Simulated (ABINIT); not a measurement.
The system is YSb.

```
CELL_PARAMETERS angstrom
0.00000 3.09500 3.09500
3.09500 0.00000 3.09500
3.09500 3.09500 0.00000
ATOMIC_POSITIONS crystal
Sb 0.00000 0.00000 0.00000
Y 0.50000 0.50000 0.50000
```

Base run:

- Program: ABINIT 10.8.3 (patched build)
- Functional: rPW86PBE
- Potentials or basis: JTH PAW PBE v2.0
- Cutoff: 435 eV
- k mesh: 8 × 8 × 8
- Occupations: fermi-dirac, width 0.05 eV
- Spin: spin-orbit coupling, no magnetisation

Its results: band gap on the k mesh none (metal or under the smearing width); pressure 3.1 GPa.

Question: After a change of settings the same cell gave: band gap on the k mesh none (metal or under the smearing width); pressure -3.0 GPa. Which change was it?
A. functional from rPW86PBE to revPBE
B. functional from rPW86PBE to HCTH407; spin from spin-orbit coupling, no magnetisation to no spin polarisation
C. functional from rPW86PBE to SOGGA
D. functional from rPW86PBE to revPBE; spin from spin-orbit coupling, no magnetisation to no spin polarisation

Answer: C.

Caveats: the PAW data sets were made with another functional, which shifts forces and pressure a little.

Runs at the PBE level aren't shown here.

Time and hardware: 6 timed runs behind this (inputs of 2 atoms) took 61 s to 5.9 min of wall time each (median 5.1 min), on one thread of Arm Neoverse V1. Of these: revPBE band structure, 61 s; rPW86PBE band structure with spin-orbit coupling, 5.9 min. Each time covers all that its run computed. The hosts were shared with other jobs, which can slow a run.
